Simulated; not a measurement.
Input of a run:

Contents of input.yaml:

```yaml
crystal:
  lattice:
    - [5.4364849039, 0.0, 0.0]
    - [0.0, 4.504956, 0.0]
    - [-2.0368015928, 0.0, 5.0376292691]
  atoms:
    - { symbol: V, position: [0.249167, 0.004216, 0.245184], spin: 2.0 }
    - { symbol: V, position: [0.750833, 0.504216, 0.254816], spin: 2.0 }
    - { symbol: V, position: [0.750833, 0.995784, 0.754816], spin: 2.0 }
    - { symbol: V, position: [0.249167, 0.495784, 0.745184], spin: 2.0 }
    - { symbol: O, position: [0.400806, 0.298629, 0.10095] }
    - { symbol: O, position: [0.599194, 0.798629, 0.39905] }
    - { symbol: O, position: [0.599194, 0.701371, 0.89905] }
    - { symbol: O, position: [0.400806, 0.201371, 0.60095] }
    - { symbol: O, position: [0.100155, 0.798315, 0.90094] }
    - { symbol: O, position: [0.899845, 0.298315, 0.59906] }
    - { symbol: O, position: [0.899845, 0.201685, 0.09906] }
    - { symbol: O, position: [0.100155, 0.701685, 0.40094] }
hamiltonian:
  xc: lda
  pseudopotentials: { kind: paw }
magnetization:
  spin_polarized: true
kpoints:
  mp_grid: { grid: [5, 6, 5] }
  band_path:
    path:
      - [[0.0, 0.0, 0.0], [-0.5, 0.0, 0.0], [-0.6364284002, 0.0, 0.3637863938], [-0.5, 0.0, 0.5], [-0.5, -0.5, 0.5], [-0.3635715998, -0.5, 0.6362136062], [0.0, -0.5, 0.5], [0.0, 0.0, 0.5], [-0.3635715998, 0.0, 0.6362136062]]
      - [[-0.6364284002, -0.5, 0.3637863938], [-0.5, -0.5, 0.0], [0.0, -0.5, 0.0]]
      - [[-0.5, 0.0, 0.0], [-0.5, -0.5, 0.0]]
    npoints: 10
scf:
  occupations: { method: fermi_dirac, width: 0.05 }
  n_extra_bands: 30
output:
  forces: true
  stress: true
  eigenvalues: true
  fatbands: true
```

Potentials or basis: built-in PAW.

Run with:

```sh
$ dft run input.yaml --threads 4 --pin off --max-ram 11264MiB --backend cpu --events-out ev --progress --plain --runs-dir out
```

Q: Estimate the band gap on the k mesh.

A: None (metal or under the smearing width).

Q: Estimate the pressure.

A: -22.3 GPa.

Q: Predict the absolute moment.

A: 4.83 μB per cell.

Q: Estimate the site moments.

A: V +0.82; O -0.05 μB.

Stress tensor (GPa, compression positive):
```
-21.86   0.00  -9.57
  0.00 -15.57   0.00
 -9.57   0.00 -29.45
```

Caveat: so large a pressure means that the cell lies far from this level's equilibrium, or that cutoff or potentials fall short; the pressure holds a Pulay correction of +1.1 GPa for the finite cutoff; semilocal functionals often make such compounds metallic where correlation or magnetic order opens a gap, which also shifts bond lengths; the PAW data sets come from PBE, with cores solved anew for the run's functional, which leaves a small shift of forces and pressure. With open d or f shells a metallic result of LDA can be an artefact of self-interaction; +U or a hybrid may open a gap.

The LDA band structure behind this (12 atoms in its input) took 89 s on 4 threads of Intel Xeon at 2.5 GHz (Skylake/Cascade Lake), with a peak memory of 1.2 GiB. The host was shared with other jobs. The program was a development build.
